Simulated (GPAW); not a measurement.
# CoPd3 (Pm-3m) in GPAW: a series of runs

Aim: see how the results for CoPd3 move with the level of theory and the settings. Levels: PBEsol+D3(BJ)+ATM, PBEsol+D4. Tasks: relaxation of cell and atoms.

Program: GPAW 26.7.0. These are calculated values, not measurements. Logs are shortened: lines on timing, memory, paths and dates and some standing lists are left out, and cuts for length are marked. The log counts tension as positive stress, the text compression.

### 1 The crystal as given

The structure is cubic, space group Pm-3m (No. 221). Conventional cell: a = 3.850 Å, b = 3.850 Å, c = 3.850 Å, α = 90.00°, β = 90.00°, γ = 90.00°. Around Pd (site symmetry 4/mmm) lie 8 Pd at 2.72 Å and 4 Co at 2.72 Å. Co (site symmetry m-3m) has 12 Pd at 2.72 Å as nearest neighbours.

The cell comes from a database or a generator and needn't be the stable form of this composition.

### 2 Relaxation of cell and atoms, PBEsol+D3(BJ)+ATM, collinear spin, ferromagnetic start

Contents of run.py:

```python
from ase import Atoms
from ase.calculators.mixing import SumCalculator
from ase.filters import FrechetCellFilter
from ase.io import write
from ase.optimize import BFGS
from dftd3.ase import DFTD3
from gpaw import GPAW, PW, setup_paths

setup_paths.insert(0, '.')

atoms = Atoms(['Pd', 'Pd', 'Pd', 'Co'],
              cell=[[3.85037485, 0.0, 0.0],
                    [0.0, 3.85037485, 0.0],
                    [0.0, 0.0, 3.85037485]],
              scaled_positions=[[0.5, 0.5, 0.0],
                                [0.5, 0.0, 0.5],
                                [0.0, 0.5, 0.5],
                                [0.0, 0.0, 0.0]],
              pbc=True)
atoms.set_initial_magnetic_moments([0.0, 0.0, 0.0, 2.0])

calc = GPAW(mode=PW(600),
            xc='PBEsol',
            kpts={'size': (5, 5, 5), 'gamma': True},
            occupations={'name': 'fermi-dirac', 'width': 0.05},
            nbands=50,
            convergence={'density': 1e-05, 'forces': 0.0001},
            maxiter=150,
            txt='gpaw.txt')
atoms.calc = SumCalculator([calc, DFTD3(damping='d3bj', params_tweaks=dict(method='pbesol', atm=True))])
opt = BFGS(FrechetCellFilter(atoms), trajectory='relax.traj', logfile='-')
done = opt.run(fmax=0.02, steps=60)
calc.write('gs.gpw')
write('result.traj', atoms)
print('Converged:', done)
print('Cell:', atoms.cell.cellpar().round(4))
print('Volume:', round(atoms.get_volume(), 4))
print(atoms.get_scaled_positions().round(5))
```

Potentials or basis: PAW data sets generated in the run's folder for this functional, pw.

Started as:

```bash
$ gpaw-setup -f PBEsol Co Pd
$ OMP_NUM_THREADS=1 python run.py
```

gpaw.txt:

```text
__  _  _
 | _ |_)|_||  |
 |__||  | ||/\| - 26.7.0

Input parameters:
  mode=PW(ecut=600.0),
  convergence={'density': 1e-05, 'forces': 0.0001},
  kpts=MonkhorstPack(size=(5, 5, 5), gamma=True),
  maxiter=150,
  nbands=50,
  occupations=Occupations(name='fermi-dirac', width=0.05),
  xc=XC(name='PBEsol')

Diagonalizing LCAO Hamiltonian
Converting LCAO to pw mode
   .--------.
  /|        |
 * |        |
 |Pd        |
 | |        |
 | .-Pd-----.
 |/    Pd  /
 Co-------*

Atoms  # Å, Bohr magnetons
|   | symbol |        x |        y |        z |    initial magnetic moments |
|---|--------|----------|----------|----------|-----------------------------|
| 0 |     Pd | 1.925187 | 1.925187 | 0.000000 | ( 0.0000,  0.0000,  0.0000) |
| 1 |     Pd | 1.925187 | 0.000000 | 1.925187 | ( 0.0000,  0.0000,  0.0000) |
| 2 |     Pd | 0.000000 | 1.925187 | 1.925187 | ( 0.0000,  0.0000,  0.0000) |
| 3 |     Co | 0.000000 | 0.000000 | 0.000000 | ( 0.0000,  0.0000,  2.0000) |

Unit cell  # Å
| periodic |        x |        y |        z |  lengths |    angles |
|----------|----------|----------|----------|----------|-----------|
|      yes | 3.850375 | 0.000000 | 0.000000 | 3.850375 | 90.000000 |
|      yes | 0.000000 | 3.850375 | 0.000000 | 3.850375 | 90.000000 |
|      yes | 0.000000 | 0.000000 | 3.850375 | 3.850375 | 90.000000 |

Number of symmetries: 48
Symmetry operations  # r_c * U_cc + t_c -> r_c
|    | kind |            matrix            |
|----|------|------------------------------|
|  0 |  E   |  1, 0, 0,  0, 1, 0,  0, 0, 1 |
|  1 |  σ   |  1, 0, 0,  0, 1, 0,  0, 0,-1 |
|  2 |  σ   |  1, 0, 0,  0, 0, 1,  0, 1, 0 |
|  3 |  C4  |  1, 0, 0,  0, 0, 1,  0,-1, 0 |
|  4 |  C4  |  1, 0, 0,  0, 0,-1,  0, 1, 0 |
|  5 |  σ   |  1, 0, 0,  0, 0,-1,  0,-1, 0 |
|  6 |  σ   |  1, 0, 0,  0,-1, 0,  0, 0, 1 |
|  7 |  C2  |  1, 0, 0,  0,-1, 0,  0, 0,-1 |
|  8 |  σ   |  0, 1, 0,  1, 0, 0,  0, 0, 1 |
|  9 |  C2  |  0, 1, 0,  1, 0, 0,  0, 0,-1 |
| 10 |  C3  |  0, 1, 0,  0, 0, 1,  1, 0, 0 |
| 11 |  S6  |  0, 1, 0,  0, 0, 1, -1, 0, 0 |
| 12 |  S6  |  0, 1, 0,  0, 0,-1,  1, 0, 0 |
| 13 |  C3  |  0, 1, 0,  0, 0,-1, -1, 0, 0 |
| 14 |  C4  |  0, 1, 0, -1, 0, 0,  0, 0, 1 |
| 15 |  S4  |  0, 1, 0, -1, 0, 0,  0, 0,-1 |
| 16 |  C3  |  0, 0, 1,  1, 0, 0,  0, 1, 0 |
| 17 |  S6  |  0, 0, 1,  1, 0, 0,  0,-1, 0 |
| 18 |  σ   |  0, 0, 1,  0, 1, 0,  1, 0, 0 |
| 19 |  C4  |  0, 0, 1,  0, 1, 0, -1, 0, 0 |
| 20 |  C2  |  0, 0, 1,  0,-1, 0,  1, 0, 0 |
| 21 |  S4  |  0, 0, 1,  0,-1, 0, -1, 0, 0 |
| 22 |  S6  |  0, 0, 1, -1, 0, 0,  0, 1, 0 |
| 23 |  C3  |  0, 0, 1, -1, 0, 0,  0,-1, 0 |
| 24 |  S6  |  0, 0,-1,  1, 0, 0,  0, 1, 0 |
| 25 |  C3  |  0, 0,-1,  1, 0, 0,  0,-1, 0 |
| 26 |  C4  |  0, 0,-1,  0, 1, 0,  1, 0, 0 |
| 27 |  σ   |  0, 0,-1,  0, 1, 0, -1, 0, 0 |
| 28 |  S4  |  0, 0,-1,  0,-1, 0,  1, 0, 0 |
| 29 |  C2  |  0, 0,-1,  0,-1, 0, -1, 0, 0 |
| 30 |  C3  |  0, 0,-1, -1, 0, 0,  0, 1, 0 |
| 31 |  S6  |  0, 0,-1, -1, 0, 0,  0,-1, 0 |
| 32 |  C4  |  0,-1, 0,  1, 0, 0,  0, 0, 1 |
| 33 |  S4  |  0,-1, 0,  1, 0, 0,  0, 0,-1 |
[... 496 lines left out ...]
|          0 |       -40.885 |     1.000 |       -40.583 |     1.000 |
|        ... |               |           |               |           |
|         17 |         6.401 |     1.000 |         7.103 |     1.000 |
|         18 |         6.401 |     1.000 |         7.103 |     1.000 |
|         19 |         7.749 |     1.000 |         8.540 |     1.000 |
|         20 |         7.749 |     1.000 |         8.540 |     1.000 |
|         21 |         8.731 |     1.000 |         9.477 |     0.677 |
|         22 |         8.731 |     1.000 |         9.875 |     0.001 |
|         23 |         8.731 |     1.000 |         9.875 |     0.001 |
|         24 |         8.766 |     1.000 |         9.875 |     0.001 |
|         25 |         8.766 |     1.000 |         9.973 |     0.000 |
|         26 |         9.211 |     0.998 |         9.973 |     0.000 |
|         27 |         9.570 |     0.248 |        10.301 |     0.000 |
|         28 |         9.570 |     0.248 |        10.301 |     0.000 |
|         29 |         9.570 |     0.248 |        10.301 |     0.000 |
|         30 |        12.198 |     0.000 |        12.261 |     0.000 |
|         31 |        12.198 |     0.000 |        12.261 |     0.000 |
|        ... |               |           |               |           |
|         49 |        32.480 |     0.000 |        32.478 |     0.000 |

No gap
No difference between direct/indirect transitions

Stress tensor  # eV/Ang^3
|        x |        y |        z |
|----------|----------|----------|
| 0.031905 | 0.000000 | 0.000000 |
| 0.000000 | 0.031905 | 0.000000 |
| 0.000000 | 0.000000 | 0.031905 |

Forces  # eV/Ang
|        x |       y |       z |
|----------|---------|---------|
| -0.00000 | 0.00000 | 0.00000 |  # Pd   0
|  0.00000 | 0.00000 | 0.00000 |  # Pd   1
|  0.00000 | 0.00000 | 0.00000 |  # Pd   2
|  0.00000 | 0.00000 | 0.00000 |  # Co   3

Interpolating wave functions to new cell

        Pd
            Pd
             Pd
       Co

Atoms  # Å, Bohr magnetons
|   | symbol |         x |         y |         z |    initial magnetic moments |
|---|--------|-----------|-----------|-----------|-----------------------------|
| 0 |     Pd |  1.883432 |  1.883432 | -0.000000 | ( 0.0000,  0.0000,  0.3520) |
| 1 |     Pd |  1.883432 | -0.000000 |  1.883432 | ( 0.0000,  0.0000,  0.3520) |
| 2 |     Pd | -0.000000 |  1.883432 |  1.883432 | ( 0.0000,  0.0000,  0.3520) |
| 3 |     Co |  0.000000 | -0.000000 | -0.000000 | ( 0.0000,  0.0000,  2.0574) |

Unit cell  # Å
| periodic |         x |         y |         z |  lengths |    angles |
|----------|-----------|-----------|-----------|----------|-----------|
|      yes |  3.766863 | -0.000000 | -0.000000 | 3.766863 | 90.000000 |
|      yes | -0.000000 |  3.766863 | -0.000000 | 3.766863 | 90.000000 |
|      yes | -0.000000 | -0.000000 |  3.766863 | 3.766863 | 90.000000 |

Number of symmetries: 48
Symmetry operations  # r_c * U_cc + t_c -> r_c
|    | kind |            matrix            |
|----|------|------------------------------|
|  0 |  E   |  1, 0, 0,  0, 1, 0,  0, 0, 1 |
|  1 |  σ   |  1, 0, 0,  0, 1, 0,  0, 0,-1 |
|  2 |  σ   |  1, 0, 0,  0, 0, 1,  0, 1, 0 |
|  3 |  C4  |  1, 0, 0,  0, 0, 1,  0,-1, 0 |
|  4 |  C4  |  1, 0, 0,  0, 0,-1,  0, 1, 0 |
|  5 |  σ   |  1, 0, 0,  0, 0,-1,  0,-1, 0 |
|  6 |  σ   |  1, 0, 0,  0,-1, 0,  0, 0, 1 |
|  7 |  C2  |  1, 0, 0,  0,-1, 0,  0, 0,-1 |
|  8 |  σ   |  0, 1, 0,  1, 0, 0,  0, 0, 1 |
|  9 |  C2  |  0, 1, 0,  1, 0, 0,  0, 0,-1 |
| 10 |  C3  |  0, 1, 0,  0, 0, 1,  1, 0, 0 |
[... 216 lines left out ...]
Fermi level: 10.418
Eigenvalues  # (at kpt = [0.000, 0.000, 0.000])
| band index |      eig [eV] | occ [0-1] |      eig [eV] | occ [0-1] |
|------------|---------------|-----------|---------------|-----------|
|          0 |       -40.193 |     1.000 |       -39.913 |     1.000 |
|        ... |               |           |               |           |
|         17 |         7.131 |     1.000 |         7.780 |     1.000 |
|         18 |         7.131 |     1.000 |         7.780 |     1.000 |
|         19 |         8.643 |     1.000 |         9.345 |     1.000 |
|         20 |         8.643 |     1.000 |         9.345 |     1.000 |
|         21 |         9.692 |     1.000 |        10.379 |     0.686 |
|         22 |         9.692 |     1.000 |        10.804 |     0.000 |
|         23 |         9.723 |     1.000 |        10.804 |     0.000 |
|         24 |         9.723 |     1.000 |        10.804 |     0.000 |
|         25 |         9.723 |     1.000 |        10.899 |     0.000 |
|         26 |        10.132 |     0.997 |        10.899 |     0.000 |
|         27 |        10.523 |     0.109 |        11.260 |     0.000 |
|         28 |        10.523 |     0.109 |        11.260 |     0.000 |
|         29 |        10.523 |     0.109 |        11.260 |     0.000 |
|         30 |        13.111 |     0.000 |        13.172 |     0.000 |
|         31 |        13.111 |     0.000 |        13.172 |     0.000 |
|        ... |               |           |               |           |
|         49 |        33.859 |     0.000 |        33.850 |     0.000 |

No gap
No difference between direct/indirect transitions

Stress tensor  # eV/Ang^3
|         x |         y |         z |
|-----------|-----------|-----------|
| -0.038157 | -0.000000 |  0.000000 |
| -0.000000 | -0.038157 | -0.000000 |
|  0.000000 | -0.000000 | -0.038157 |

Forces  # eV/Ang
|        x |        y |        z |
|----------|----------|----------|
|  0.00000 |  0.00000 | -0.00000 |  # Pd   0
|  0.00000 | -0.00000 |  0.00000 |  # Pd   1
|  0.00000 |  0.00000 |  0.00000 |  # Pd   2
| -0.00000 |  0.00000 | -0.00000 |  # Co   3

Interpolating wave functions to new cell

        Pd
            Pd
             Pd
       Co

Atoms  # Å, Bohr magnetons
|   | symbol |         x |         y |         z |    initial magnetic moments |
|---|--------|-----------|-----------|-----------|-----------------------------|
| 0 |     Pd |  1.886992 |  1.886992 | -0.000000 | ( 0.0000,  0.0000,  0.3214) |
| 1 |     Pd |  1.886992 | -0.000000 |  1.886992 | ( 0.0000,  0.0000,  0.3214) |
| 2 |     Pd | -0.000000 |  1.886992 |  1.886992 | ( 0.0000,  0.0000,  0.3214) |
| 3 |     Co |  0.000000 | -0.000000 | -0.000000 | ( 0.0000,  0.0000,  1.9706) |

Unit cell  # Å
| periodic |         x |         y |         z |  lengths |    angles |
|----------|-----------|-----------|-----------|----------|-----------|
|      yes |  3.773984 |  0.000000 |  0.000000 | 3.773984 | 90.000000 |
|      yes | -0.000000 |  3.773984 | -0.000000 | 3.773984 | 90.000000 |
|      yes | -0.000000 | -0.000000 |  3.773984 | 3.773984 | 90.000000 |
[... 230 lines left out ...]
Fermi level: 10.322
Eigenvalues  # (at kpt = [0.000, 0.000, 0.000])
| band index |      eig [eV] | occ [0-1] |      eig [eV] | occ [0-1] |
|------------|---------------|-----------|---------------|-----------|
|          0 |       -40.266 |     1.000 |       -39.984 |     1.000 |
|        ... |               |           |               |           |
|         17 |         7.054 |     1.000 |         7.708 |     1.000 |
|         18 |         7.054 |     1.000 |         7.708 |     1.000 |
|         19 |         8.549 |     1.000 |         9.260 |     1.000 |
|         20 |         8.549 |     1.000 |         9.260 |     1.000 |
|         21 |         9.593 |     1.000 |        10.283 |     0.685 |
|         22 |         9.593 |     1.000 |        10.705 |     0.000 |
|         23 |         9.617 |     1.000 |        10.705 |     0.000 |
|         24 |         9.617 |     1.000 |        10.705 |     0.000 |
|         25 |         9.617 |     1.000 |        10.801 |     0.000 |
|         26 |        10.034 |     0.997 |        10.801 |     0.000 |
|         27 |        10.422 |     0.119 |        11.159 |     0.000 |
|         28 |        10.422 |     0.119 |        11.159 |     0.000 |
|         29 |        10.422 |     0.119 |        11.159 |     0.000 |
|         30 |        13.014 |     0.000 |        13.075 |     0.000 |
|         31 |        13.014 |     0.000 |        13.075 |     0.000 |
|        ... |               |           |               |           |
|         49 |        33.714 |     0.000 |        33.707 |     0.000 |

No gap
No difference between direct/indirect transitions

Stress tensor  # eV/Ang^3
|         x |         y |         z |
|-----------|-----------|-----------|
| -0.029975 |  0.000000 |  0.000000 |
|  0.000000 | -0.029975 | -0.000000 |
|  0.000000 | -0.000000 | -0.029975 |

Forces  # eV/Ang
|        x |        y |        z |
|----------|----------|----------|
|  0.00000 |  0.00000 | -0.00000 |  # Pd   0
|  0.00000 |  0.00000 | -0.00000 |  # Pd   1
| -0.00000 | -0.00000 | -0.00000 |  # Pd   2
|  0.00000 |  0.00000 |  0.00000 |  # Co   3

# Writing to gs.gpw (mode='')
```

Wall time 4.1 min (1 thread of Arm Neoverse V1, shared host); peak memory 0.25 GiB.

Results:

```yaml
Free_energy: -24.5137 eV
Relaxed_volume: 13.44 Å³/atom
Relaxed_cell: a = 3.774 Å, b = 3.774 Å, c = 3.774 Å, α = 90.00°, β = 90.00°, γ = 90.00°
Space_group_after_relaxing_to_0.05_Å: Pm-3m (No. 221)
Energy_gained_by_relaxing: 30.9 meV/atom
Ionic_steps: 4
Pressure_after_relaxing: -0.1 GPa
Band_gap_on_the_k_mesh: none (metal or under the smearing width)
Net_moment: 2.93 μB per cell
Site_moments: Pd +0.32; Co +1.98 μB
Dispersion_energy_per_atom: -0.493 eV
```

The path:
| step | energy change (eV) | largest force (eV/Å) | pressure (GPa) | volume (Å³) |
| --- | --- | --- | --- | --- |
| 1 | 0.0000 | 0.0000 | -11.45 | 57.08 |
| 2 | -0.0401 | 0.0000 | -9.65 | 56.46 |
| 3 | -0.1222 | 0.0000 | 1.17 | 53.45 |
| 4 | -0.1237 | 0.0000 | -0.09 | 53.75 |

Final structure:
```yaml
crystal:
  lattice:
    - [3.77398, 0.00000, 0.00000]
    - [0.00000, 3.77398, 0.00000]
    - [0.00000, 0.00000, 3.77398]
  atoms:
    - { symbol: Pd, position: [0.50000, 0.50000, 0.00000] }
    - { symbol: Pd, position: [0.50000, 0.00000, 0.50000] }
    - { symbol: Pd, position: [0.00000, 0.50000, 0.50000] }
    - { symbol: Co, position: [0.00000, 0.00000, 0.00000] }
```

Levels at points of the mesh, in eV from the Fermi level:
Spin up:
| k point | band 27 | band 28 | band 29 | band 30 | band 31 | band 32 | band 33 | band 34 |
| --- | --- | --- | --- | --- | --- | --- | --- | --- |
| (0.00, 0.00, 0.00) | -0.29 | 0.10 | 0.10 | 0.10 | 2.69 | 2.69 | 2.69 | 10.20 |
Spin down:
```tsv
k point	band 24	band 25	band 26	band 27	band 28	band 29	band 30	band 31
(0.00, 0.00, 0.00)	0.38	0.38	0.48	0.48	0.84	0.84	0.84	2.75
```

Caveat: each step starts from the last one's moments, so a moment once lost doesn't come back; the real-space grid changes only in steps as the cell moves; pairwise dispersion overbinds metals, which lowers pressure and volume.

### 3 Relaxation of cell and atoms, PBEsol+D4, collinear spin, ferromagnetic start

Edit run.py of step 2 so:

```diff
@@ -5,3 +5,3 @@
 from ase.optimize import BFGS
-from dftd3.ase import DFTD3
+from dftd4.ase import DFTD4
 from gpaw import GPAW, PW, setup_paths
@@ -29,3 +29,3 @@
             txt='gpaw.txt')
-atoms.calc = SumCalculator([calc, DFTD3(damping='d3bj', params_tweaks=dict(method='pbesol', atm=True))])
+atoms.calc = SumCalculator([calc, DFTD4(method='pbesol')])
 opt = BFGS(FrechetCellFilter(atoms), trajectory='relax.traj', logfile='-')
```

Potentials or basis: PAW data sets generated in the run's folder for this functional, pw.

Started as:

```bash
$ gpaw-setup -f PBEsol Co Pd
$ OMP_NUM_THREADS=1 python run.py
```

It took 4.1 min on 1 thread of Arm Neoverse V1, shared host; peak memory 0.25 GiB.

It converged, with:

* Free energy: -23.6628 eV
* Relaxed volume: 13.55 Å³/atom
* Relaxed cell: a = 3.785 Å, b = 3.785 Å, c = 3.785 Å, α = 90.00°, β = 90.00°, γ = 90.00°
* Space group after relaxing (to 0.05 Å): Pm-3m (No. 221)
* Energy gained by relaxing: 22.2 meV/atom
* Ionic steps: 4
* Pressure after relaxing: -0.1 GPa
* Band gap on the k mesh: none (metal or under the smearing width)
* Net moment: 2.96 μB per cell
* Site moments: Pd +0.33; Co +2.00 μB
* Dispersion energy per atom: -0.277 eV

The path:
```tsv
step	energy change (eV)	largest force (eV/Å)	pressure (GPa)	volume (Å³)
1	0.0000	0.0000	-9.69	57.08
2	-0.0287	0.0000	-8.16	56.56
3	-0.0881	0.0000	0.81	53.99
4	-0.0890	0.0000	-0.05	54.21
```

Final structure:
```cif
data_structure
_symmetry_space_group_name_H-M 'P 1'
_symmetry_Int_Tables_number 1
_cell_length_a 3.7846
_cell_length_b 3.7846
_cell_length_c 3.7846
_cell_angle_alpha 90.000
_cell_angle_beta 90.000
_cell_angle_gamma 90.000
_cell_volume 54.21
loop_
_atom_site_label
_atom_site_type_symbol
_atom_site_fract_x
_atom_site_fract_y
_atom_site_fract_z
_atom_site_occupancy
Pd1 Pd 0.50000 0.50000 0.00000 1
Pd2 Pd 0.50000 0.00000 0.50000 1
Pd3 Pd 0.00000 0.50000 0.50000 1
Co1 Co 0.00000 0.00000 0.00000 1
```

Levels at points of the mesh, in eV from the Fermi level:
Spin up:
```
           k point  band 27  band 28  band 29  band 30  band 31  band 32  band 33  band 34
(0.00, 0.00, 0.00)    -0.29     0.09     0.09     0.09     2.69     2.69     2.69    10.11
```
Spin down:
| k point | band 23 | band 24 | band 25 | band 26 | band 27 | band 28 | band 29 | band 30 | band 31 | band 32 |
| --- | --- | --- | --- | --- | --- | --- | --- | --- | --- | --- |
| (0.00, 0.00, 0.00) | 0.38 | 0.38 | 0.38 | 0.48 | 0.48 | 0.83 | 0.83 | 0.83 | 2.75 | 2.75 |

Caveat: each step starts from the last one's moments, so a moment once lost doesn't come back; the real-space grid changes only in steps as the cell moves; pairwise dispersion overbinds metals, which lowers pressure and volume.
